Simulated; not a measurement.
Se:

```
Se
1.0
     4.36620    0.00000    0.00000
    -2.18310    3.78124    0.00000
     0.00000    0.00000    4.95360
Se
3
Direct
  0.77460 0.77460 0.00000
  0.00000 0.22540 0.66667
  0.22540 0.00000 0.33333
```

```yaml
Program: an electronic-structure code
Task: relaxation of cell and atoms
Functional: PBEsol
Dispersion: D4
Potentials_or_basis: built-in PAW
Cutoff: "420 eV (not typed: the program's choice for these potentials)"
k_mesh: 7 × 7 × 6
Occupations: fermi-dirac, width 0.05 eV
Spin: no spin polarisation
```

At the start: volume 27.26 Å³/atom.

**Question.** Where does the relaxation end?

**Answer.** It ends after 8 steps and the volume is 22.87 Å³/atom (-16.1 %); space group P3_121 (No. 152, to 0.05 Å).

Step by step:
| step | energy change (eV) | largest force (eV/Å) | volume (Å³) |
| --- | --- | --- | --- |
| 1 | 0.0000 | 0.2832 | 81.78 |
| 2 | -0.0955 | 0.3032 | 72.79 |
| 3 | -0.1487 | 0.1855 | 67.63 |
| 4 | -0.1628 | 0.0528 | 68.22 |
| 5 | -0.1635 | 0.0029 | 68.76 |
| 6 | -0.1636 | 0.0043 | 68.59 |
| 7 | -0.1636 | 0.0010 | 68.61 |
| 8 | -0.1626 | 0.0008 | 68.61 |

Final structure:
```cif
data_structure
_symmetry_space_group_name_H-M 'P 1'
_symmetry_Int_Tables_number 1
_cell_length_a 3.9264
_cell_length_b 3.9264
_cell_length_c 5.1386
_cell_angle_alpha 90.000
_cell_angle_beta 90.000
_cell_angle_gamma 120.000
_cell_volume 68.61
loop_
_atom_site_label
_atom_site_type_symbol
_atom_site_fract_x
_atom_site_fract_y
_atom_site_fract_z
_atom_site_occupancy
Se1 Se 0.74250 0.74250 0.00000 1
Se2 Se 0.00000 0.25750 0.66667 1
Se3 Se 0.25750 0.00000 0.33333 1
```

Caveat: the volume moved by over 15 %; the plane-wave basis is chosen anew once the cell has moved, so the energies of steps on either side of that aren't comparable; the volume moved by -16 % from the deposited cell, more than functionals usually miss; the PAW data sets come from PBE, with cores solved anew for the run's functional, which leaves a small shift of forces and pressure.

Timing: the PBEsol+D4 cell relaxation behind this (3 atoms in its input) took 32 s on 2 threads of Arm Neoverse V1, with a peak memory of 0.36 GiB. Command: `dft run input.yaml --threads 2 --pin off --max-ram 5120MiB --backend cpu --events-out ev --progress --plain --runs-dir out`. The host was shared, and the program was a development build.
